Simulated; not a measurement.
# Pb (Fm-3m): settings compared

The runs below take Pb through band structure, single point, equation of state, with SVWN5, PBE, PBEsol.

Everything below comes from runs of the program. Logs are shortened: lines on timing, memory, paths and dates and some standing lists are left out, and cuts for length are marked.

## (1) The structure

The structure is cubic, space group Fm-3m (No. 225). Conventional cell: a = 4.950 Å, b = 4.950 Å, c = 4.950 Å, α = 90.00°, β = 90.00°, γ = 90.00°. Around Pb (site symmetry m-3m) lie 12 Pb at 3.50 Å.

## (2) Band structure, SVWN5

The input, input.yaml:

```yaml
crystal:
  lattice:
    - [0.0, 2.47502, 2.47502]
    - [2.47502, 0.0, 2.47502]
    - [2.47502, 2.47502, 0.0]
  atoms:
    - { symbol: Pb, position: [0.0, 0.0, 0.0] }
hamiltonian:
  xc: { exchange: slater, correlation: vwn5 }
  pseudopotentials: { kind: paw }
kpoints:
  mp_grid: { grid: [9, 9, 9] }
  band_path:
    path:
      - [[0.0, 0.0, 0.0], [0.5, 0.0, 0.5], [0.5, 0.25, 0.75], [0.375, 0.375, 0.75], [0.0, 0.0, 0.0], [0.5, 0.5, 0.5], [0.625, 0.25, 0.625], [0.5, 0.25, 0.75], [0.5, 0.5, 0.5], [0.375, 0.375, 0.75]]
      - [[0.625, 0.25, 0.625], [0.5, 0.0, 0.5]]
    npoints: 14
scf:
  occupations: { method: fermi_dirac, width: 0.05 }
  n_extra_bands: 6
output:
  forces: true
  stress: true
  eigenvalues: true
  fatbands: true
```

Potentials or basis: built-in PAW.

Command:

```
$ dft run input.yaml --threads 2 --pin off --max-ram 5120MiB --backend cpu --events-out ev --progress --plain --runs-dir out
```

The program printed:

```text
Warning: RAYON_NUM_THREADS=2 ignored (pool sized by the plan → 2); use --threads N
scf.n_extra_bands = 6 over 7 filled bands (N_el = 14.0): the run solves 13 bands
Engine: dft, aarch64-unknown-linux-gnu
Pseudopotentials: kind: paw
Pseudopotential: Pb, paw, valence charge 14, recommended cutoff 420 eV (normal), Pb.paw
Functional definition: unnamed
  exchange = slater_x
  correlation = vwn5_c
Crystal: 1 atoms, lattice volume = 30.323 Å³
Basis set: ecut = 420 eV, 609 PW (Γ)
Bands: 13, of which v1, the nominal top of the filled ones, is band 7 counted from 1 (6 counted from 0)
Symmetry: 48 space group operations
Space group: Fm-3m (ITA 225), of the structure as read, at distance tolerance 3.1e-5 Å
k-points: 35 of 729
Non-local potential: Pb, projectors of the file, l = 0: 2, l = 1: 2, l = 2: 2, l = 3: 2
PAW form: soft (Blöchl's): semilocal exchange-correlation on the pseudo side does not see the compensation charge
PAW frozen core: Pb, regenerated for the run's functional, and the local potential with it (the file was generated under x = pbe(κ = 0.804, μ = 0.2195149727645171), c = pbe(β = 0.06672455060314922))
PAW one-centre angular grid: Pb, 590 points (default); XC on 64 Gauss nodes
Initial density: superposition of atomic densities (neutral atoms: chi_scale 0, normalization atom), corrected by the library's trained network
Initial wavefunctions: pseudopotential atomic-orbital guess
Functional: x = slater, c = vwn5
SCF iter   1: F=—  HF=-11603.298903 eV  |F-HF|=—  |Δ(HF+E_count)|=         —  Δρ=4.71e-3  dr2=3.60e-3  ethr=1.77e-3  ⟨swp⟩=6.1  Hψ=2949  notcnv=0  defer=3
preconditioner: auto → none  [insulator: Δε(μ)=0.236 eV  Ē_g=22.547 eV  σ=0.050 eV  W_gap=0.54  n_scr=8 (ndim 8)  ℏωp=25.2 eV  f_vac=0.000  D(μ)=0.41/eV (n_scr^D=0)  ε∞_Penn≈2.3]
SCF iter   2: F=—  HF=-11603.297391 eV  |F-HF|=—  |Δ(HF+E_count)|=   1.51e-3  Δρ=1.59e-3  dr2=3.89e-4  ethr=2.57e-5  ⟨swp⟩=2.2  Hψ=911  notcnv=0  defer=25
SCF iter   3: F=—  HF=-11603.297336 eV  |F-HF|=—  |Δ(HF+E_count)|=   5.52e-5  Δρ=1.56e-4  dr2=8.45e-6  ethr=2.78e-6  ⟨swp⟩=2.0  Hψ=608  notcnv=0  defer=25
SCF iter   4: F=—  HF=-11603.297337 eV  |F-HF|=—  |Δ(HF+E_count)|=   1.38e-6  Δρ=1.11e-4  dr2=4.28e-6  ethr=6.04e-8  ⟨swp⟩=2.0  Hψ=638  notcnv=0  defer=25
SCF iter   5: F=—  HF=-11603.297335 eV  |F-HF|=—  |Δ(HF+E_count)|=   2.28e-6  Δρ=2.08e-5  dr2=1.46e-7  ethr=3.06e-8  ⟨swp⟩=2.1  Hψ=622  notcnv=0  defer=25
SCF iter   6: F=-11603.297335 eV  HF=-11603.297335 eV  |F-HF|=1.26e-9  |Δ(HF+E_count)|=   7.23e-8  Δρ=2.00e-6  dr2=1.12e-9  ethr=7.14e-10  ⟨swp⟩=8.4  Hψ=2246  notcnv=0
SCF 1 converged in 6 iterations: F = -11603.297335 eV  dr2 = 1.12e-9
NSCF: frozen V_eff on 142 k-points
SCF converged after 6 iterations
Free energy (F): -11603.297335 eV
Harris-Foulkes:  -11603.297335 eV  (|F-HF|=1.26e-9)
Internal energy: -11603.294139 eV  (E = F + TS)
E sigma→0 (E₀):  -11603.295737 eV
Entropy (-TS):   -0.003195 eV (-3.195 meV/atom)
Fermi energy:    10.443708 eV
--- Per-component energies (eV) ---
  E_band       = -41.127794
  E_kinetic    = 289.572891
  E_local      = -1019.378418  (includes V_loc(G=0)·N_el)
  E_nonlocal   = 353.645802
  E_hartree    = 402.668563
  E_xc         = -219.419717
  E_vxc        = -133.819514  (∫ρ·V_xc dr)
  E_paw        = -10103.246489  (= ΣΔE_a)
  E_vpaw       = -336.487059  (= ΣTr[D̂ρ^β])
  E_aug_tail   = 0.000048  (compensation charges beyond the density's cutoff)
  E_ewald      = -1307.059754
  E_core_change = -0.077066  (= ΣΔE_core)
  E_smearing   = -0.003195  (= −TS)
  E_closure    = 0.000000  (closes the sum)
  Σ components = -11603.297335   (vs F -11603.297335, Δ=0.00e0)
--- Forces (eV/Å), atoms counted from 1 ---
  atom   1  Pb    -0.00000000     0.00000000     0.00000000
  max |Σ_I F_I| component: 1.58e-30 eV/Å
--- Stress (GPa, compression-positive) ---
       -2.210867      -0.000000       0.000000
        0.000000      -2.210867       0.000000
        0.000000       0.000000      -2.210867
  P = ⅓ Tr σ = -2.2109 GPa (-22.109 kbar)
--- Band table (eV; the first three rows and the last of 35) ---
  k-point 0: bands = ["-6.3874", "-6.3874", "-6.3874", "-6.2445", "-6.2445", "-1.2003", "17.9227", "17.9227", "17.9227", "20.4369", "21.9918", "23.1244", "23.1244"]
  k-point 1: bands = ["-6.3880", "-6.3707", "-6.3707", "-6.2446", "-6.2446", "-0.9633", "15.5947", "17.6455", "17.6455", "20.0398", "22.9562", "23.6155", "23.6155"]
  k-point 2: bands = ["-6.3933", "-6.3508", "-6.3508", "-6.2218", "-6.2218", "-0.2544", "12.1487", "17.0515", "17.0515", "19.6953", "22.5024", "23.2399", "23.2399"]
  k-point 34: bands = ["-6.3786", "-6.3654", "-6.2833", "-6.1908", "-6.0854", "3.6891", "8.7750", "9.7212", "11.3876", "20.8998", "22.0078", "22.9671", "24.9249"]
```

It took 1.3 s on 2 threads of Arm Neoverse V2, shared host; peak memory 0.27 GiB.

Results:

```yaml
Free_energy: -11603.2973 eV
Pressure: -2.2 GPa
Band_gap_on_the_k_mesh: none (metal or under the smearing width)
```

Levels at the corners of the path, in eV from the Fermi level:
```csv
point,band 5,band 6,band 7,band 8,band 9,band 10
Γ,-16.69,-11.64,7.48,7.48,7.48,9.99
X,-16.52,-6.66,-3.12,2.16,2.16,5.62
W,-16.52,-6.56,-1.22,-1.22,0.43,11.02
K,-16.56,-6.74,-2.13,-1.07,3.08,6.71
Γ,-16.69,-11.64,7.48,7.48,7.48,9.99
L,-16.55,-8.05,-4.04,5.65,5.65,9.47
U,-16.56,-6.74,-2.13,-1.07,3.08,6.71
W,-16.52,-6.56,-1.22,-1.22,0.43,11.02
L,-16.55,-8.05,-4.04,5.65,5.65,9.47
K,-16.56,-6.74,-2.13,-1.07,3.08,6.71
U,-16.56,-6.74,-2.13,-1.07,3.08,6.71
X,-16.52,-6.66,-3.12,2.16,2.16,5.62
```

Caveat: spin-orbit coupling is left out, which moves the levels of the heavy elements; the PAW data sets come from PBE, with cores solved anew for the run's functional, which leaves a small shift of forces and pressure.

## (3) Band structure, PBE

Changes to input.yaml since step 2:

```diff
@@ -8,4 +8,4 @@
 hamiltonian:
-  xc: { exchange: slater, correlation: vwn5 }
-  pseudopotentials: { kind: paw }
+  xc: pbe
+  pseudopotentials: { kind: paw, accuracy: standard }
 kpoints:
@@ -24,2 +24,6 @@
   eigenvalues: true
-  fatbands: true
+  fatbands: false
+  write_density: true
+  write_potential: true
+  elf: true
+  volumetric_format: npy
```

Potentials or basis: SSSP efficiency PAW.

Command:

```
$ dft run input.yaml --threads 2 --pin off --max-ram 5120MiB --backend cpu --events-out ev --progress --plain --runs-dir out
```

Wall time 1.5 s (2 threads of Arm Neoverse V2, shared host); peak memory 0.35 GiB.

The run converged. Its results:

```yaml
Free_energy: -11844.3453 eV
Pressure: 2.3 GPa
Band_gap_on_the_k_mesh: none (metal or under the smearing width)
```

Levels at the corners of the path, in eV from the Fermi level:
```csv
point,band 4,band 5,band 6,band 7,band 8,band 9,band 10,band 11
Γ,-16.80,-16.80,-11.62,7.56,7.56,7.56,10.26,11.46
X,-16.63,-16.63,-6.59,-3.13,2.21,2.21,5.53,6.80
W,-16.75,-16.63,-6.48,-1.23,-1.23,0.41,11.01,12.50
K,-16.73,-16.67,-6.67,-2.14,-1.09,3.14,6.64,11.61
Γ,-16.80,-16.80,-11.62,7.56,7.56,7.56,10.26,11.46
L,-16.66,-16.66,-8.00,-4.07,5.74,5.74,9.61,9.65
U,-16.73,-16.67,-6.67,-2.14,-1.09,3.14,6.64,11.61
W,-16.75,-16.63,-6.48,-1.23,-1.23,0.41,11.01,12.50
L,-16.66,-16.66,-8.00,-4.07,5.74,5.74,9.61,9.65
K,-16.73,-16.67,-6.67,-2.14,-1.09,3.14,6.64,11.61
U,-16.73,-16.67,-6.67,-2.14,-1.09,3.14,6.64,11.61
X,-16.63,-16.63,-6.59,-3.13,2.21,2.21,5.53,6.80
```

Caveat: the pressure holds a Pulay correction of +0.4 GPa for the finite cutoff; spin-orbit coupling is left out, which moves the levels of the heavy elements.

## (4) Single point, PBE, 28.50 Å³/atom (volume scaled by 0.94)

The input, input.yaml:

```yaml
crystal:
  lattice:
    - [0.0, 2.4244952108, 2.4244952108]
    - [2.4244952108, 0.0, 2.4244952108]
    - [2.4244952108, 2.4244952108, 0.0]
  atoms:
    - { symbol: Pb, position: [0.0, 0.0, 0.0] }
hamiltonian:
  xc: pbe
  pseudopotentials: { kind: nc, accuracy: standard }
kpoints:
  mp_grid: { grid: [9, 9, 9] }
scf:
  occupations: { method: fermi_dirac, width: 0.05 }
output:
  forces: true
  stress: true
  eigenvalues: true
```

Potentials or basis: PseudoDojo standard (PBE files).

Command:

```
$ dft run input.yaml --threads 2 --pin off --max-ram 5120MiB --backend cpu --events-out ev --progress --plain --runs-dir out
```

Run time: 1.3 s. Hardware: 2 threads of Arm Neoverse V2, shared host; peak memory 0.28 GiB.

The run converged. Its results:

* Free energy: -1901.6315 eV
* Pressure: 5.8 GPa
* Band gap on the k mesh: none (metal or under the smearing width)

## (5) Single point, PBE, 29.11 Å³/atom (volume scaled by 0.96)

Changes to input.yaml since step 4:

```diff
@@ -2,5 +2,5 @@
   lattice:
-    - [0.0, 2.4244952108, 2.4244952108]
-    - [2.4244952108, 0.0, 2.4244952108]
-    - [2.4244952108, 2.4244952108, 0.0]
+    - [0.0, 2.4415696833, 2.4415696833]
+    - [2.4415696833, 0.0, 2.4415696833]
+    - [2.4415696833, 2.4415696833, 0.0]
   atoms:
```

Command:

```
$ dft run input.yaml --threads 2 --pin off --max-ram 5120MiB --backend cpu --events-out ev --progress --plain --runs-dir out
```

Run time: 0.72 s. Hardware: 2 threads of Arm Neoverse V2, shared host; peak memory 0.28 GiB.

The run converged. Its results:

```yaml
Free_energy: -1901.6509 eV
Pressure: 4.5 GPa
Band_gap_on_the_k_mesh: none (metal or under the smearing width)
```

## (6) Single point, PBE, 29.72 Å³/atom (volume scaled by 0.98)

Changes to input.yaml since step 5:

```diff
@@ -2,5 +2,5 @@
   lattice:
-    - [0.0, 2.4415696833, 2.4415696833]
-    - [2.4415696833, 0.0, 2.4415696833]
-    - [2.4415696833, 2.4415696833, 0.0]
+    - [0.0, 2.458408627, 2.458408627]
+    - [2.458408627, 0.0, 2.458408627]
+    - [2.458408627, 2.458408627, 0.0]
   atoms:
```

Potentials or basis: PseudoDojo standard (PBE files).

Command:

```
$ dft run input.yaml --threads 2 --pin off --max-ram 5120MiB --backend cpu --events-out ev --progress --plain --runs-dir out
```

It took 0.73 s on 2 threads of Arm Neoverse V2, shared host; peak memory 0.28 GiB.

Results (log left out):

```yaml
Free_energy: -1901.6653 eV
Pressure: 3.2 GPa
Band_gap_on_the_k_mesh: none (metal or under the smearing width)
```

## (7) Single point, PBE, 30.32 Å³/atom

Changes to input.yaml since step 6:

```diff
@@ -2,5 +2,5 @@
   lattice:
-    - [0.0, 2.458408627, 2.458408627]
-    - [2.458408627, 0.0, 2.458408627]
-    - [2.458408627, 2.458408627, 0.0]
+    - [0.0, 2.47502, 2.47502]
+    - [2.47502, 0.0, 2.47502]
+    - [2.47502, 2.47502, 0.0]
   atoms:
```

Command:

```
$ dft run input.yaml --threads 2 --pin off --max-ram 5120MiB --backend cpu --events-out ev --progress --plain --runs-dir out
```

Wall time 0.8 s (2 threads of Arm Neoverse V2, shared host); peak memory 0.28 GiB.

Results (log left out):

```yaml
Free_energy: -1901.6754 eV
Pressure: 2.1 GPa
Band_gap_on_the_k_mesh: none (metal or under the smearing width)
```

## (8) Single point, PBE, 30.93 Å³/atom (volume scaled by 1.02)

Changes to input.yaml since step 7:

```diff
@@ -2,5 +2,5 @@
   lattice:
-    - [0.0, 2.47502, 2.47502]
-    - [2.47502, 0.0, 2.47502]
-    - [2.47502, 2.47502, 0.0]
+    - [0.0, 2.4914113386, 2.4914113386]
+    - [2.4914113386, 0.0, 2.4914113386]
+    - [2.4914113386, 2.4914113386, 0.0]
   atoms:
@@ -18 +18,5 @@
   eigenvalues: true
+  write_density: true
+  write_potential: true
+  elf: true
+  volumetric_format: npy
```

Command:

```
$ dft run input.yaml --threads 2 --pin off --max-ram 5120MiB --backend cpu --events-out ev --progress --plain --runs-dir out
```

It took 1.2 s on 2 threads of Arm Neoverse V2, shared host; peak memory 0.29 GiB.

Results (log left out):

- Free energy: -1901.6817 eV
- Pressure: 1.2 GPa
- Band gap on the k mesh: none (metal or under the smearing width)

## (9) Single point, PBE, 31.54 Å³/atom (volume scaled by 1.04)

Changes to input.yaml since step 8:

```diff
@@ -2,5 +2,5 @@
   lattice:
-    - [0.0, 2.4914113386, 2.4914113386]
-    - [2.4914113386, 0.0, 2.4914113386]
-    - [2.4914113386, 2.4914113386, 0.0]
+    - [0.0, 2.5075897876, 2.5075897876]
+    - [2.5075897876, 0.0, 2.5075897876]
+    - [2.5075897876, 2.5075897876, 0.0]
   atoms:
```

Potentials or basis: PseudoDojo standard (PBE files).

Command:

```
$ dft run input.yaml --threads 2 --pin off --max-ram 5120MiB --backend cpu --events-out ev --progress --plain --runs-dir out
```

Wall time 1.2 s (2 threads of Arm Neoverse V2, shared host); peak memory 0.29 GiB.

The run converged. Its results:

- Free energy: -1901.6845 eV
- Pressure: 0.3 GPa
- Band gap on the k mesh: none (metal or under the smearing width)

## (10) Single point, PBE, 32.14 Å³/atom (volume scaled by 1.06)

The input, input.yaml:

```yaml
crystal:
  lattice:
    - [0.0, 2.5235621278, 2.5235621278]
    - [2.5235621278, 0.0, 2.5235621278]
    - [2.5235621278, 2.5235621278, 0.0]
  atoms:
    - { symbol: Pb, position: [0.0, 0.0, 0.0] }
hamiltonian:
  xc: pbe
  pseudopotentials: { kind: nc, accuracy: standard }
kpoints:
  mp_grid: { grid: [9, 9, 9] }
scf:
  occupations: { method: fermi_dirac, width: 0.05 }
output:
  forces: true
  stress: true
  eigenvalues: true
```

Command:

```
$ dft run input.yaml --threads 2 --pin off --max-ram 5120MiB --backend cpu --events-out ev --progress --plain --runs-dir out
```

Wall time 0.77 s (2 threads of Arm Neoverse V2, shared host); peak memory 0.29 GiB.

Results (log left out):

```
Free energy            : -1901.6843 eV
Pressure               : -0.4 GPa
Band gap on the k mesh : none (metal or under the smearing width)
```

## (11) Equation of state, PBE

Potentials or basis: PseudoDojo standard.

This step only gathers the single runs of the series.

What came out:

```yaml
Equilibrium_volume: 31.79 Å³/atom
Bulk_modulus: 40 GPa
Pressure_derivative_of_the_bulk_modulus: 5.4
```

Energy against volume, from the lowest point:
```tsv
volume (Å³/atom)	energy (meV/atom)
28.503	53.02
29.110	33.62
29.716	19.13
30.323	9.03
30.929	2.81
31.535	0.00
32.142	0.22
```

Spin-orbit coupling is left out, which matters for the levels of Pb.

(Part 1 of 2 ends here.)
